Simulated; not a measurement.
Runs of the program on MgO2. Symmetry: Pa-3, No. 205, cubic system. Conventional cell: a = 4.829 Å, b = 4.829 Å, c = 4.829 Å, α = 90.00°, β = 90.00°, γ = 90.00°. Mg (site symmetry -3) has 6 O at 2.07 Å as nearest neighbours. Around O (site symmetry 3) lie 1 O at 1.50 Å. The cell is a database's computed one.

```csv
task,level,potentials or basis,cell,k mesh,cutoff (eV),points for each segment of the path,gap on the mesh (eV),pressure (GPa),largest force (eV/Å)
band structure,RPBE,built-in PAW,as given,6 × 6 × 6,420,10,4.08,(b),0.01
band structure,exchange-only PBE,built-in PAW,as given,6 × 6 × 6,420,10,(a),20.3,0.75
single point,PBE,built-in PAW,as given,10 × 10 × 10,420,-,3.97,5.6,0.08
relaxation of cell and atoms,r2SCAN,built-in PAW,relaxed,6 × 6 × 6,500,-,(c),0.0,-
```

Alike in all rows: no spin polarisation; smearing fermi-dirac 0.05 eV.

Estimate the missing entries.

(a) 4.13; (b) 10.7; (c) 4.71.

Caveats: the PAW data sets come from PBE, with cores solved anew for the run's functional, which leaves a small shift of forces and pressure (some runs); so large a pressure means that the cell lies far from this level's equilibrium, or that cutoff or potentials fall short (some runs); the plane-wave basis is chosen anew once the cell has moved, so the energies of steps on either side of that aren't comparable (some runs).

A k mesh can miss the band edges.

Time and hardware: 4 timed runs behind this (inputs of 12 atoms) needed 11 to 27 s of wall time each, on 2 threads of Arm Neoverse V1. Among them: PBE single point, 11 s; RPBE band structure, 19 s; r2SCAN cell relaxation, 27 s. Each time covers all that its run computed. The hosts were shared with other jobs. The program was a development build.
